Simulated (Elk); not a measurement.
A run of Elk 11.2.3 (patched build):

File elk.in:

```
tasks
  0

xctype
  22

rgkmax
  10.0

gmaxvr
  20.0

lmaxapw
  10

lmaxo
  10

nrmtscf
  1.5

nxlo
  2

lorbcnd
  .true.

nempty
  8

epspot
  1e-06

epsengy
  1e-05

maxscl
  120

stype
  3

swidth
  0.001837466

tforce
  .true.

sppath
  './'

avec
  0.00000000000 6.49876824747 6.49876824747
  6.49876824747 0.00000000000 6.49876824747
  6.49876824747 6.49876824747 0.00000000000

atoms
  1
  'Pb.in'
  2
  0.2423290000 0.2487010000 0.2487110000   0.000 0.000 0.000
  0.0096820000 -0.0173760000 0.0178080000   0.000 0.000 0.000

ngridk
  7 7 7
```

Contents of Pb.in:

```
 'Pb'                                       : spsymb
 'lead'                                     : spname
  -82.0000                                  : spzn
   377702.4943                              : spmass
  0.220863E-06    2.5700    53.2955    700    : rminsp, rmt, rmaxsp, nrmt
  24                                        : nstsp
   1   0   1   2.00000  T                   : nsp, lsp, ksp, occsp, spcore
   2   0   1   2.00000  T
   2   1   1   2.00000  T
   2   1   2   4.00000  T
   3   0   1   2.00000  T
   3   1   1   2.00000  T
   3   1   2   4.00000  T
   3   2   2   4.00000  T
   3   2   3   6.00000  T
   4   0   1   2.00000  T
   4   1   1   2.00000  T
   4   1   2   4.00000  T
   4   2   2   4.00000  T
   4   2   3   6.00000  T
   4   3   3   6.00000  T
   4   3   4   8.00000  T
   5   0   1   2.00000  T
   5   1   1   2.00000  T
   5   1   2   4.00000  T
   5   2   2   4.00000  F
   5   2   3   6.00000  F
   6   0   1   2.00000  F
   6   1   1   1.00000  F
   6   1   2   1.00000  F
   1                                        : apword
    0.1500   0  F                           : apwe0, apwdm, apwve
   0                                        : nlx
   5                                        : nlorb
   0   2                                    : lorbl, lorbord
    0.1500   0  F                           : lorbe0, lorbdm, lorbve
    0.1500   1  F
   1   2                                    : lorbl, lorbord
    0.1500   0  F                           : lorbe0, lorbdm, lorbve
    0.1500   1  F
   2   2                                    : lorbl, lorbord
    0.1500   0  F                           : lorbe0, lorbdm, lorbve
    0.1500   1  F
   2   2                                    : lorbl, lorbord
    0.1500   0  F                           : lorbe0, lorbdm, lorbve
   -0.7322   0  T
   0   2                                    : lorbl, lorbord
    0.1500   0  F                           : lorbe0, lorbdm, lorbve
   -0.4439   0  T
```

Potentials or basis: APW+lo converged.

Run with:

```sh
$ OMP_NUM_THREADS=2 elk
```

Hardware: 2 threads of Arm Neoverse V1, with other jobs on the host.

Task: How long does it take, and how much memory?

Result: Wall time 8.3 min on 2 threads of Arm Neoverse V1 (shared host), peak memory 0.43 GiB. Counts: scf iterations 17, k points 172, basis 841.
